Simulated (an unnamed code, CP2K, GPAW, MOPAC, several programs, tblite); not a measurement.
What each method gives for SrHfO3 (I4/mcm)

A 10-atom cell of SrHfO3 (I4/mcm) from a materials database, relaxed with r2SCAN in the unnamed code, was computed with several methods. The symmetry is I4/mcm (No. 140, tetragonal); conventional cell a = 5.743 Å, c = 8.294 Å, 13.68 Å³ an atom. Around Sr lie 8 O at 2.61–2.87 Å; around Hf lie 6 O at 2.07–2.08 Å; around O lie 2 Hf at 2.08 Å and 2 Sr at 2.61 Å; around O lie 2 Hf at 2.07 Å and 4 Sr at 2.87 Å. (Simulation; spin polarisation is off.)

```yaml
crystal:
  lattice:
    - [-2.87128, 2.87128, 4.14710]
    - [2.87128, -2.87128, 4.14710]
    - [2.87128, 2.87128, -4.14710]
  atoms:
    - { symbol: Sr, position: [0.25000, 0.75000, 0.50000] }
    - { symbol: Sr, position: [0.75000, 0.25000, 0.50000] }
    - { symbol: Hf, position: [0.50000, 0.50000, 0.00000] }
    - { symbol: Hf, position: [0.00000, 0.00000, 0.00000] }
    - { symbol: O, position: [0.69585, 0.19585, 0.89170] }
    - { symbol: O, position: [0.19585, 0.30415, 0.50000] }
    - { symbol: O, position: [0.80415, 0.69585, 0.50000] }
    - { symbol: O, position: [0.30415, 0.80415, 0.10830] }
    - { symbol: O, position: [0.75000, 0.75000, 0.00000] }
    - { symbol: O, position: [0.25000, 0.25000, 0.00000] }
```

Gaps and times are for a single point on this cell; volume and bulk modulus come from each method's own relaxation or energy curve at fixed shape, which is too stiff where a cell has free coordinates or axes. Times are rough, from shared hosts (Arm Neoverse V2), and each method has its own mesh and cell size. A dagger marks a closed or tiny gap in a crystal that DFT finds insulating: a failure of the method or a wrong SCF state. A double dagger marks a value from a curve with shape and coordinates held. PM6 (MOPAC): levels, charges or heat of formation failed a check of plausibility, so no values are given. The energy curve of PM7 (MOPAC) is jagged, so its SCF state, and with it the gap, is in doubt. PM6 (MOPAC), PM7 (MOPAC), GFN1-xTB (tblite), GFN2-xTB (tblite) treat a cluster of cells at its zone centre, which samples few k points: where these miss a band edge, the gap comes out too large for that reason alone. Gaps from k meshes are read at a limited set of points (mesh, symmetry points, PBE's band edges), so each method's own least gap may be somewhat smaller. xTB and the PM methods were fitted mostly to molecules, and can miss a solid's gap by electronvolts. Minimal bases can be far off for gaps. GLLB-SC's gap includes the derivative discontinuity. d marks a direct gap, i an indirect one (no mark: not told apart), a dash a value that wasn't computed or didn't pass its checks.

| method | kind | gap (eV) | own volume (Å³/atom) | bulk modulus (GPa) | atoms computed | processor time |
| --- | --- | --- | --- | --- | --- | --- |
| light PBE (260 eV and a coarse mesh) | light plane-wave | 4.04 i | – | – | 10 | 3 s |
| PM7 (MOPAC) | semi-empirical | 9.50 | – | – | 80 | – |
| GFN1-xTB (tblite) | tight binding | 0.00† | – | – | 80 | – |
| GFN2-xTB (tblite) | tight binding | 0.04† | – | – | 80 | – |
| PM6 (MOPAC) | semi-empirical | – | – | – | 80 | – |
| PBE | semilocal | 4.17 i | 13.99 | 162‡ | 10 | 21 s |
| PBE/SZV (CP2K) | small basis | 3.11 i | 14.20‡ | 166‡ | 10 | – |
| r2SCAN | semilocal | 4.70 i | 13.68 | 178‡ | 10 | 42 s |
| PBE/DZVP (CP2K) | small basis | 4.14 i | 13.69‡ | 169‡ | 10 | – |
| GLLB-SC (GPAW) | model potential | 7.12 | – | – | 10 | – |

Against r2SCAN (4.70 eV) and with closed or daggered gaps left aside, the nearest gap at the points sampled is that of PBE (-0.53 eV) and the farthest that of PM7 (MOPAC) (+4.80 eV). r2SCAN is only a yardstick of convenience: semilocal gaps usually lie below measured ones, which GLLB-SC and hybrids aim to mend.

Volumes against r2SCAN's: PBE +2.3 %.

No spin-orbit coupling is included; it can move band edges with weight on the heavy atoms by tenths of an eV.
